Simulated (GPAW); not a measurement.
CuPd (Skaergaardite):

```
CELL_PARAMETERS angstrom
2.98800 0.00000 0.00000
0.00000 2.98800 0.00000
0.00000 0.00000 2.98800
ATOMIC_POSITIONS crystal
Pd 0.50000 0.50000 0.50000
Cu 0.00000 0.00000 0.00000
```

```yaml
Program: GPAW 26.7.0
Task: relaxation of cell and atoms
Functional: BLYP
Dispersion: D3(BJ)
Potentials_or_basis: PAW data sets generated in the run's folder for this functional
Cutoff: 600 eV
Basis: pw
k_mesh: 9 × 9 × 9
Occupations: fermi-dirac, width 0.05 eV
Spin: no spin polarisation
```

At the start: pressure -3.7 GPa; volume 13.34 Å³/atom.

Task: How do energy, volume and symmetry change on relaxing?

Result: Over 3 steps the energy falls by 3.1 meV/atom and the volume is 13.04 Å³/atom (-2.2 %); space group Pm-3m (No. 221, to 0.05 Å).

Step by step:
```
step  energy change (eV)  largest force (eV/Å)  pressure (GPa)  volume (Å³)
   1              0.0000                0.0000           -3.67        26.68
   2             -0.0033                0.0000           -2.63        26.50
   3             -0.0062                0.0000            0.11        26.08
```

Final structure:
```
Pd Cu
1.0
     2.96547    0.00000    0.00000
     0.00000    2.96547    0.00000
     0.00000    0.00000    2.96547
Pd Cu
1 1
Direct
  0.50000 0.50000 0.50000
  0.00000 0.00000 0.00000
```

Caveat: with these Cu and Au data sets, volumes or pressures lay over 1.5 % or 2 GPa off other programs in two to four cells of ten; the real-space grid changes only in steps as the cell moves; pairwise dispersion overbinds metals, which lowers pressure and volume.

The BLYP+D3(BJ) cell relaxation behind this (2 atoms in its input) needed 43 s of wall time on one thread of Arm Neoverse V2. The host was shared, so the time is rough.
